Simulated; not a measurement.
Runs of the program on SnSb. Symmetry: Fm-3m, No. 225, cubic system. Conventional cell: a = 6.130 Å, b = 6.130 Å, c = 6.130 Å, α = 90.00°, β = 90.00°, γ = 90.00°. Sb (site symmetry m-3m) is surrounded by 6 Sn at 3.06 Å. Around Sn (site symmetry m-3m) lie 6 Sb at 3.06 Å. Measurements of this composition are mostly on another form, of space group No. 166.

```csv
task,level,potentials or basis,spin,cell,k mesh,cutoff (eV),smearing,driver,md,temperature,timestep,steps,other keys,gap on the mesh (eV),pressure (GPa)
density of states,PBEsol+D4,SPMS NC,off,as given,8 × 8 × 8,700,tetrahedron,chain,-,-,-,-,basis.ecutwfc = 700 eV; scf.occupations.width = left out; …,none,-2.8
atomic charges,revPBE+D4,built-in PAW earlier set,off,as given,8 × 8 × 8,640,cold 0.05 eV,-,-,-,-,-,-,none,-1.4
atomic charges,revPBE+D4,built-in PAW earlier set,off,as given,8 × 8 × 8,640,cold 0.05 eV,chain,-,-,-,-,-,none,-1.4
electron localisation function,B3LYP,PseudoDojo PBEsol stringent,off,as given,5 × 5 × 5,1388,methfessel-paxton 0.15 eV,chain,-,-,-,-,-,none,(a)
density of states,PBEsol+D4,as the typed override names,"non-collinear, program default start, SOC",as given,8 × 8 × 8,420,methfessel-paxton 0.025 eV,chain,-,-,-,-,hamiltonian.pseudopotentials = kind paw_fr; …,none,-2.5
relaxation of the atoms,BLYP+D3(BJ),built-in PAW,off,"atoms relaxed from: atoms moved at random, drawn with an rms of 0.15 Å",6 × 6 × 6,420,methfessel-paxton 0.1 eV,calculator,-,-,-,30,-,-,-0.1
```

Fill in the values left out.

(a) 3.4.

Caveats: pairwise dispersion overbinds metals, which lowers pressure and volume (some runs); the potentials were made for another functional, which shifts forces and pressure (some runs); the thresholds are loose for stress (some runs); with tetrahedron occupations forces and stress needn't match the slope of the energy (some runs); the PAW data sets come from PBE, with cores solved anew for the run's functional, which leaves a small shift of forces and pressure (some runs).

A k mesh can miss the band edges, and rows without SOC leave out spin-orbit coupling on Sb, Sn.

A gap of «none» marks a metal or a gap under the smearing width.

The runs don't all hold the same shells in valence.

Cost: 6 timed runs behind this (inputs of 2 atoms) took 4.4 s to 2.8 min of wall time each (median 12 s), on 2 threads of Arm Neoverse V1. Of these: BLYP+D3(BJ) relaxation, 34 s. The hosts were shared, so the times are rough. The program was a development build.
